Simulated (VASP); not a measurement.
Crystal: LaS.

```
La S
1.0
     0.00000    2.92700    2.92700
     2.92700    0.00000    2.92700
     2.92700    2.92700    0.00000
La S
1 1
Direct
  0.00000 0.00000 0.00000
  0.50000 0.50000 0.50000
```

| Item | Value |
| --- | --- |
| Program | VASP 6.6.1 |
| Task | relaxation of cell and atoms |
| Functional | LDA |
| Potentials or basis | VASP PAW LDA potentials, release 64 (La, S) |
| Cutoff | 600 eV |
| k mesh | 12 × 12 × 12 |
| Occupations | methfessel-paxton, width 0.1 eV |
| Spin | no spin polarisation |

At the start: pressure -3.9 GPa; volume 25.08 Å³/atom.

Q: How do energy, volume and symmetry change on relaxing?

A: Over 3 steps the energy falls by 13.9 meV/atom and the volume is 23.98 Å³/atom (-4.4 %); space group Fm-3m (No. 225, to 0.05 Å).

The path:
| step | energy change (eV) | largest force (eV/Å) | pressure (GPa) | volume (Å³) |
| --- | --- | --- | --- | --- |
| 1 | 0.0000 | 0.0000 | -3.87 | 50.15 |
| 2 | 0.0010 | 0.0000 | 4.64 | 45.88 |
| 3 | -0.0278 | 0.0000 | -0.04 | 47.96 |

Final structure:
```
La S
1.0
     0.00000    2.88378    2.88378
     2.88378    0.00000    2.88378
     2.88378    2.88378    0.00000
La S
1 1
Direct
  0.00000 0.00000 0.00000
  0.50000 0.50000 0.50000
```

Time and hardware: the LDA cell relaxation behind this (2 atoms in its input) needed 82 s of wall time on one MPI rank of Intel Xeon Platinum 8559C (Emerald Rapids). The command was `mpirun -np 1 vasp_std > vasp.out`. The host was shared with other jobs.
